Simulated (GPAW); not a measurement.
# LuCuS2 (P3m1) in GPAW: reference runs

How does LuCuS2 come out in PBE? The cell is run as given and disturbed.

Program: GPAW 26.7.0. These are calculated values, not measurements. Logs are shortened: lines on timing, memory, paths and dates and some standing lists are left out, and cuts for length are marked. The log counts tension as positive stress, the text compression.

### 1 The crystal as given

It takes space group P3m1 (No. 156, trigonal). The conventional cell has a = 3.830 Å, b = 3.830 Å, c = 6.066 Å, α = 90.00°, β = 90.00°, γ = 120.00°. Lu (site symmetry 3m) is surrounded by 6 S at 2.61 to 2.74 Å. Around Cu (site symmetry 3m) lie 4 S at 2.28 to 2.34 Å. S (site symmetry 3m) is surrounded by 3 Cu at 2.34 Å. Around S (site symmetry 3m) lie 1 Cu at 2.28 Å and 3 Lu at 2.61 Å.

The cell comes from a database or a generator and needn't be the stable form of this composition.

### 2 Single point, PBE

run.py

```python
from ase import Atoms
from ase.dft.bandgap import bandgap
from ase.io import write
from ase.units import Bohr, GPa
from gpaw import GPAW, PW
from gpaw.elf import elf_from_dft_calculation

atoms = Atoms(['Lu', 'Cu', 'S', 'S'],
              cell=[[3.8299524187, 0.0, 0.0],
                    [-1.9149762093, 3.3168360899, 0.0],
                    [0.0, 0.0, 6.0658055101]],
              scaled_positions=[[0.3333333333, 0.6666666667, 0.0028656],
                                [0.6666666667, 0.3333333333, 0.3976766],
                                [0.0, 0.0, 0.26902794],
                                [0.6666666667, 0.3333333333, 0.77342986]],
              pbc=True)

calc = GPAW(mode=PW(800),
            xc='PBE',
            kpts={'size': (8, 8, 5), 'gamma': True},
            occupations={'name': 'fermi-dirac', 'width': 0.05},
            nbands=44,
            convergence={'density': 1e-05, 'energy': 1e-05},
            maxiter=150,
            txt='gpaw.txt')
atoms.calc = calc
energy = atoms.get_potential_energy()
forces = atoms.get_forces()
stress = atoms.get_stress()
calc.write('gs.gpw')
write('result.traj', atoms)
print(f'Energy: {energy:.6f} eV')
print('Forces (eV/A):')
print(forces.round(4))
print('Stress (GPa):', (stress / GPa).round(3))
print('Fermi level:', round(calc.get_fermi_level(), 4), 'eV')
print(f'Gap: {bandgap(calc)[0]:.4f} eV, direct: {bandgap(calc, direct=True)[0]:.4f} eV')

# fields on the real-space grid
write('density.cube', atoms, data=calc.get_pseudo_density() * Bohr**3)
write('potential.cube', atoms, data=calc.get_electrostatic_potential())
write('elf.cube', atoms, data=elf_from_dft_calculation(calc).data)
```

Potentials or basis: GPAW PAW data sets (gpaw-data 1.2.1), pw.

Command:

```console
$ OMP_NUM_THREADS=1 python run.py
```

gpaw.txt:

```text
__  _  _
 | _ |_)|_||  |
 |__||  | ||/\| - 26.7.0

Input parameters:
  mode=PW(ecut=800.0),
  convergence={'density': 1e-05, 'energy': 1e-05},
  kpts=MonkhorstPack(size=(8, 8, 5), gamma=True),
  maxiter=150,
  nbands=44,
  occupations=Occupations(name='fermi-dirac', width=0.05),
  xc=XC(name='PBE')

Diagonalizing LCAO Hamiltonian
Converting LCAO to pw mode

             S

             Cu

       S
         Lu

Atoms  # Å, Bohr magnetons
|   | symbol |         x |        y |        z |    initial magnetic moments |
|---|--------|-----------|----------|----------|-----------------------------|
| 0 |     Lu | -0.000000 | 2.211224 | 0.017382 | ( 0.0000,  0.0000,  0.0000) |
| 1 |     Cu |  1.914976 | 1.105612 | 2.412229 | ( 0.0000,  0.0000,  0.0000) |
| 2 |      S |  0.000000 | 0.000000 | 1.631871 | ( 0.0000,  0.0000,  0.0000) |
| 3 |      S |  1.914976 | 1.105612 | 4.691475 | ( 0.0000,  0.0000,  0.0000) |

Unit cell  # Å
| periodic |         x |        y |        z |  lengths |     angles |
|----------|-----------|----------|----------|----------|------------|
|      yes |  3.829952 | 0.000000 | 0.000000 | 3.829952 |  90.000000 |
|      yes | -1.914976 | 3.316836 | 0.000000 | 3.829952 |  90.000000 |
|      yes |  0.000000 | 0.000000 | 6.065806 | 6.065806 | 120.000000 |

Number of symmetries: 6
Symmetry operations  # r_c * U_cc + t_c -> r_c
|   | kind |            matrix            |
|---|------|------------------------------|
| 0 |  σ   |  1, 1, 0,  0,-1, 0,  0, 0, 1 |
| 1 |  E   |  1, 0, 0,  0, 1, 0,  0, 0, 1 |
| 2 |  C3  |  0, 1, 0, -1,-1, 0,  0, 0, 1 |
| 3 |  σ   |  0,-1, 0, -1, 0, 0,  0, 0, 1 |
| 4 |  σ   | -1, 0, 0,  1, 1, 0,  0, 0, 1 |
| 5 |  C3  | -1,-1, 0,  1, 0, 0,  0, 0, 1 |

BZ-sampling:
  Number of BZ points: 320
  Number of IBZ points: 40

  Monkhorst-Pack size: [8, 8, 5]
  Monkhorst-Pack shift: [0.0625, 0.0625, 0.0]

K-points  # in reciprocal-cell coordinates
|     |                                coordinates |     weight |
|-----|--------------------------------------------|------------|
|   0 | (  0.00000000,   0.00000000,   0.00000000) | 0.00312500 |
|   1 | (  0.00000000,   0.00000000,   0.20000000) | 0.00625000 |
|   2 | (  0.00000000,   0.00000000,   0.40000000) | 0.00625000 |
|   3 | (  0.12500000,   0.00000000,  -0.40000000) | 0.01875000 |
|   4 | (  0.12500000,   0.00000000,  -0.20000000) | 0.01875000 |
|   5 | (  0.12500000,   0.00000000,   0.00000000) | 0.01875000 |
|   6 | (  0.12500000,   0.00000000,   0.20000000) | 0.01875000 |
|   7 | (  0.12500000,   0.00000000,   0.40000000) | 0.01875000 |
|   8 | (  0.25000000,  -0.12500000,   0.00000000) | 0.01875000 |
|   9 | (  0.25000000,  -0.12500000,   0.20000000) | 0.03750000 |
| ... |                                            |            |
|  39 | (  0.50000000,   0.50000000,   0.40000000) | 0.01875000 |

Plane wave coefficients: 3981
Cutoff: 800.0 eV

Spin-components: 1 (collinear spins)
Bands:           44
Projectors:      24
Spin-degeneracy: 2
Datatype:        complex128

Parallelization:
  kpt:    1
  domain: 1
  band:   1

Density:
  Valence electrons: 48.0
  Components: 1
  Grid points: [25 25 40]
  Charge: 0.0  # |e|

Potential:
  Grid points: [25 25 40]

species:
  Lu:
    name:    Lutetium
    Z:       71.0
    valence: 25
    core:    46
    charge:  0.0  # [|e|]
    compensation charges:
      type: gauss
      rc: 0.35  # [Å]
      lmax: 2
    cutoffs:
      filter: 1.17  # [Å]
      core: 1.59  # [Å]
    projectors
    | kind |    occ | energy [eV] | rcut [Å] |
    |------|--------|-------------|----------|
    |   5s |  2.000 |     -61.058 |    1.164 |
    |   6s |  2.000 |      -4.659 |    1.164 |
    |   5p |  6.000 |     -31.661 |    1.164 |
    |   6p |  0.000 |      -1.345 |    1.164 |
    |   5d |  1.000 |      -1.749 |    1.164 |
    |   4f | 14.000 |      -9.614 |    1.164 |
    |    d |        |      25.463 |    1.164 |
    |    f |        |      17.597 |    1.164 |

    Using partial waves for Lu as LCAO basis

  Cu:
    name:    Copper
    Z:       29.0
    valence: 11
    core:    18
    charge:  0.0  # [|e|]
    compensation charges:
      type: gauss
      rc: 0.33  # [Å]
      lmax: 2
    cutoffs:
      filter: 2.06  # [Å]
      core: 2.43  # [Å]
    projectors
    | kind |    occ | energy [eV] | rcut [Å] |
    |------|--------|-------------|----------|
    |   4s |  1.000 |      -4.609 |    1.164 |
    |   4p |  0.000 |      -0.698 |    1.164 |
    |   3d | 10.000 |      -5.039 |    1.058 |
    |    s |        |      22.603 |    1.164 |
    |    p |        |      26.513 |    1.164 |
    |    d |        |      22.172 |    1.058 |

    Using partial waves for Cu as LCAO basis

  S:
    name:    Sulfur
    Z:       16.0
    valence: 6
    core:    10
    charge:  0.0  # [|e|]
    compensation charges:
      type: gauss
      rc: 0.24  # [Å]
      lmax: 2
    cutoffs:
      filter: 1.77  # [Å]
      core: 1.66  # [Å]
    projectors
    | kind |    occ | energy [eV] | rcut [Å] |
    |------|--------|-------------|----------|
    |   3s |  2.000 |     -17.254 |    0.974 |
    |   3p |  4.000 |      -7.008 |    0.979 |
    |    s |        |       9.957 |    0.974 |
    |    p |        |      20.203 |    0.979 |
    |    d |        |       0.000 |    0.900 |

    Using partial waves for S as LCAO basis

Reference energy: -463023.926784  # eV

eigensolver:
  PPCG
  Converge bands: occupied
  niter=2

density mixing:
  MSR1-Mixer
  Pratt-step length: 0.05
  Maximum mixing coefficient: 0.75
  Old densities: 10
  SVD Regularization: 0.005
  Good broyden scale: 1.0
  Trust region scale: 1.0
  Backstep threshold: 4.0
  History deletion threshold: 6.0
  Fourier metric: weight=20.0, sigma=0.015

occupation numbers:
  Fermi-Dirac:
    width: 0.0500  # eV

poisson solver:
  ecut: 6400.0  # eV

xc functional:
  name: PBE with 2 nearest neighbor stencil

convergence criteria:
- Maximum integral of absolute [dens]ity change: 1e-05 electrons / valence electron
- Maximum [total energy] change in last 3 cyles: 1e-05 eV / valence electron
- Maximum integral of absolute [eigenst]ate change: 4e-08 eV^2 / valence electron
maximum number of iterations: 150

SCF iterations
|iter     | |      energy | eigst |  dens |
|---------|-|-------------|-------|-------|
|iter:   1| |  -22.831771 | +0.43 |       |
|iter:   2| |  -22.229233 | -1.17 | -1.23 |
|iter:   3| |  -21.406629 | -1.69 | -1.30 |
|iter:   4| |  -21.303862 | -2.21 | -1.57 |
|iter:   5| |  -21.302556 | -3.40 | -1.81 |
|iter:   6| |  -21.305951 | -3.95 | -2.11 |
|iter:   7| |  -21.306225 | -4.68 | -2.65 |
|iter:   8| |  -21.306239c| -5.90 | -3.41 |
|iter:   9| |  -21.306242c| -6.70 | -3.79 |
|iter:  10| |  -21.306243c| -7.64c| -4.27 |
|iter:  11| |  -21.306243c| -7.57c| -4.73 |
|iter:  12| |  -21.306243c| -7.92c| -5.43c|

Converged in 12 steps
Energy contributions relative to reference atoms: (reference = -463023.926784)

Energy contributions:
  Kinetic:          13.452882
  Coulomb:         -14.726303
  Zero:              0.100257
  External:          0.000000
  Xc:              -20.133078
  Entropy:          -0.000000
  Spinorbit:         0.000000
  ----------------------------
  Free energy:     -21.306243
  Extrapolated:    -21.306243

dipole moment: (-6.812397, -10.219176, -27.131017)  # |e|*Ang

Fermi level: 7.748
Eigenvalues  # (at kpt = [0.000, 0.000, 0.000])
| band index |      eig [eV] | occ [0-2] |
|------------|---------------|-----------|
|          0 |       -48.943 |     2.000 |
|        ... |               |           |
|         16 |         3.926 |     2.000 |
|         17 |         4.550 |     2.000 |
|         18 |         4.550 |     2.000 |
|         19 |         5.054 |     2.000 |
|         20 |         5.054 |     2.000 |
|         21 |         6.912 |     2.000 |
[... 8 lines left out ...]
|         30 |        11.461 |     0.000 |
|         31 |        14.479 |     0.000 |
|        ... |               |           |
|         43 |        21.999 |     0.000 |

Gap: 1.393 eV
Transition (v -> c):
  (s=0, k=0, n=23, [0.00, 0.00, 0.00]) -> (s=0, k=39, n=24, [0.50, 0.50, 0.40])
Direct/indirect transitions are different
Direct gap: 1.871 eV
Transition at: (s=0, k=0, n=23, [0.00, 0.00, 0.00])

Forces  # eV/Ang
|        x |        y |        z |
|----------|----------|----------|
|  0.00000 | -0.00000 |  0.06913 |  # Lu   0
| -0.00000 |  0.00000 | -0.06198 |  # Cu   1
| -0.00000 |  0.00000 |  0.07912 |  # S    2
|  0.00000 | -0.00000 | -0.08589 |  # S    3

Stress tensor  # eV/Ang^3
|         x |         y |         z |
|-----------|-----------|-----------|
| -0.015491 |  0.000000 |  0.000000 |
|  0.000000 | -0.015491 | -0.000000 |
|  0.000000 | -0.000000 | -0.014723 |

# Writing to gs.gpw (mode='')
```

Wall time 4.2 min (1 thread of AMD EPYC (Zen 3), shared host); peak memory 0.35 GiB.

Results:

```yaml
Free_energy: -21.3062 eV
Pressure: 2.4 GPa
Largest_force: 0.086 eV/Å
Band_gap_on_the_k_mesh: 1.39 eV, indirect (least direct gap 1.87 eV)
```

Forces on the atoms (eV/Å):
```
Lu   0.000  0.000  0.069
Cu   0.000  0.000 -0.062
S    0.000  0.000  0.079
S    0.000  0.000 -0.086
```

Caveat: with these Cu and Au data sets, volumes or pressures lay over 1.5 % or 2 GPa off other programs in two to four cells of ten; one-centre terms of the f shell are cut off; spin-orbit coupling is left out, which moves the levels of the heavy elements; an odd mesh through Γ misses points on the zone boundary, where band edges often lie.

### 3 Single point, PBE (atoms moved at random, drawn with an rms of 0.05 Å)

run.py

```python
from ase import Atoms
from ase.dft.bandgap import bandgap
from ase.io import write
from ase.units import GPa
from gpaw import GPAW, PW

atoms = Atoms(['Lu', 'Cu', 'S', 'S'],
              cell=[[3.8299524187, 0.0, 0.0],
                    [-1.9149762093, 3.3168360899, 0.0],
                    [0.0, 0.0, 6.0658055101]],
              scaled_positions=[[0.326422, 0.66023, -0.001677],
                                [0.669992, 0.338278, 0.40267],
                                [0.011314, 0.007055, 0.260534],
                                [0.671928, 0.344226, 0.771836]],
              pbc=True)

calc = GPAW(mode=PW(800),
            xc='PBE',
            kpts={'size': (8, 8, 5), 'gamma': True},
            occupations={'name': 'fermi-dirac', 'width': 0.05},
            nbands=44,
            convergence={'density': 1e-05, 'energy': 1e-05},
            maxiter=150,
            txt='gpaw.txt')
atoms.calc = calc
energy = atoms.get_potential_energy()
forces = atoms.get_forces()
stress = atoms.get_stress()
calc.write('gs.gpw')
write('result.traj', atoms)
print(f'Energy: {energy:.6f} eV')
print('Forces (eV/A):')
print(forces.round(4))
print('Stress (GPa):', (stress / GPa).round(3))
print('Fermi level:', round(calc.get_fermi_level(), 4), 'eV')
print(f'Gap: {bandgap(calc)[0]:.4f} eV, direct: {bandgap(calc, direct=True)[0]:.4f} eV')
```

Potentials or basis: GPAW PAW data sets (gpaw-data 1.2.1), pw.

Command:

```console
$ OMP_NUM_THREADS=1 python run.py
```

gpaw.txt:

```text
__  _  _
 | _ |_)|_||  |
 |__||  | ||/\| - 26.7.0

Input parameters:
  mode=PW(ecut=800.0),
  convergence={'density': 1e-05, 'energy': 1e-05},
  kpts=MonkhorstPack(size=(8, 8, 5), gamma=True),
  maxiter=150,
  nbands=44,
  occupations=Occupations(name='fermi-dirac', width=0.05),
  xc=XC(name='PBE')

Diagonalizing LCAO Hamiltonian
Converting LCAO to pw mode

             S

             Cu

       S
         Lu

Atoms  # Å, Bohr magnetons
|   | symbol |         x |        y |         z |    initial magnetic moments |
|---|--------|-----------|----------|-----------|-----------------------------|
| 0 |     Lu | -0.014144 | 2.189875 | -0.010172 | ( 0.0000,  0.0000,  0.0000) |
| 1 |     Cu |  1.918243 | 1.122013 |  2.442518 | ( 0.0000,  0.0000,  0.0000) |
| 2 |      S |  0.029822 | 0.023400 |  1.580349 | ( 0.0000,  0.0000,  0.0000) |
| 3 |      S |  1.914268 | 1.141741 |  4.681807 | ( 0.0000,  0.0000,  0.0000) |
[... 193 lines left out ...]
  Coulomb:         -15.632038
  Zero:              0.094366
  External:          0.000000
  Xc:              -20.310335
  Entropy:          -0.000000
  Spinorbit:         0.000000
  ----------------------------
  Free energy:     -21.276254
  Extrapolated:    -21.276254

dipole moment: (-6.431653, -9.869565, 27.456674)  # |e|*Ang

Fermi level: 7.753
Eigenvalues  # (at kpt = [0.000, 0.000, 0.000])
| band index |      eig [eV] | occ [0-2] |
|------------|---------------|-----------|
|          0 |       -48.921 |     2.000 |
|        ... |               |           |
|         16 |         3.915 |     2.000 |
|         17 |         4.485 |     2.000 |
|         18 |         4.546 |     2.000 |
|         19 |         5.094 |     2.000 |
|         20 |         5.096 |     2.000 |
|         21 |         6.905 |     2.000 |
[... 8 lines left out ...]
|         30 |        11.646 |     0.000 |
|         31 |        14.418 |     0.000 |
|        ... |               |           |
|         43 |        22.052 |     0.000 |

Gap: 1.434 eV
Transition (v -> c):
  (s=0, k=0, n=23, [0.00, 0.00, 0.00]) -> (s=0, k=161, n=24, [0.50, 0.50, 0.40])
Direct/indirect transitions are different
Direct gap: 1.933 eV
Transition at: (s=0, k=0, n=23, [0.00, 0.00, 0.00])

Forces  # eV/Ang
|        x |        y |        z |
|----------|----------|----------|
|  0.13091 |  0.30797 |  0.18430 |  # Lu   0
|  0.05730 |  0.01294 | -0.33512 |  # Cu   1
| -0.16611 | -0.07914 |  0.30573 |  # S    2
| -0.02201 | -0.24162 | -0.15457 |  # S    3

Stress tensor  # eV/Ang^3
|         x |         y |         z |
|-----------|-----------|-----------|
| -0.019842 | -0.000944 |  0.000535 |
| -0.000944 | -0.014272 | -0.003036 |
|  0.000535 | -0.003036 | -0.022103 |

# Writing to gs.gpw (mode='')
```

It took 15 min on 1 thread of AMD EPYC (Zen 3), shared host; peak memory 0.86 GiB.

What came out:

- Free energy: -21.2763 eV
- Pressure: 3.0 GPa
- Largest force: 0.382 eV/Å
- Band gap on the k mesh: 1.43 eV, indirect (least direct gap 1.93 eV)

Forces in eV/Å, atoms in the order of the input:
```
Lu   0.131  0.308  0.184
Cu   0.057  0.013 -0.335
S   -0.166 -0.079  0.306
S   -0.022 -0.242 -0.155
```

Caveat: with these Cu and Au data sets, volumes or pressures lay over 1.5 % or 2 GPa off other programs in two to four cells of ten; one-centre terms of the f shell are cut off; spin-orbit coupling is left out, which moves the levels of the heavy elements; an odd mesh through Γ misses points on the zone boundary, where band edges often lie.
